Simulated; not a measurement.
## Forms of SnP3: one energy to predict

Computed with an electronic-structure code, DFT PBE, scalar-relativistic, plane waves, PAW. All cells share a 420 eV cutoff and Γ-centred k meshes spaced at most about 0.3 Å⁻¹ (about 0.25 or finer for metals, 2π included). No spin polarisation.

All energies are static (0 K, no zero-point motion). Rows are sorted by volume; energies count from the lowest form computed. Coordination counts P atoms around Sn (those within 1.25 times the shortest such distance or 1.15 times the sum of covalent radii, 1.27 where that leaves under three; a plus sign parts nearer from farther groups; the shortest distance is added where it exceeds 1.18 times the sum of covalent radii). The table shows 7 of 9 forms computed.

```
row                      form    source  atoms      coordination  V (Å³/atom)  gap on mesh (eV)  ΔE (meV/atom)
  1  Cu3Au (L1_2) type, Pm-3m  invented      4  Sn 12 from 3.0 Å         18.2                 0            739
  2           A15 type, Pm-3n  invented      8  Sn 12 from 2.9 Å         18.2                 0            782
  3                    I4/mmm  invented      4              Sn 6         18.6                 0            238
  4                  P6_3/mmc  invented      8              Sn 6         19.1                 0              ?
  5                      R-3m       COD      8            Sn 3+3         21.6                 0              0
  6                     P-6m2  invented      4  Sn 12 from 3.3 Å         22.4                 0            416
  7                       P-6  invented      4   Sn 3 from 3.0 Å         27.9                 0            404
```

The cell of row 4:

```
CELL_PARAMETERS angstrom
7.31745 0.00000 0.00000
-3.65872 6.33710 0.00000
0.00000 0.00000 3.30218
ATOMIC_POSITIONS crystal
Sn 0.33333 0.66667 0.25000
Sn 0.66667 0.33333 0.75000
P 0.29181 0.14590 0.25000
P 0.14590 0.29181 0.75000
P 0.85410 0.14590 0.25000
P 0.70819 0.85410 0.75000
P 0.85410 0.70819 0.25000
P 0.14590 0.85410 0.75000
```

Problem. How far above the lowest form does the open row lie?

Solution. 0.33 eV/atom, which puts it above row 3 and below row 7. Counting P atoms around Sn, row 4 has Sn 6 and the lowest form (row 5) has Sn 3+3. The lowest form (row 5) holds P–P units of three or more atoms (shortest 2.24 Å); in row 4 the shortest P–P distance is 2.48 Å, near bonding range too.

The lowest form is a structure that the Crystallography Open Database (COD) lists.

In I4/mmm, P-6, P-6m2, Pm-3m an odd number of electrons in the primitive cell allows no gap without spin; a larger cell or a magnetic state could open one. Cells relaxed within their symmetry can be saddle points. Some structure types and database cells were kept out of the candidates from the start, so a known form may be missing.
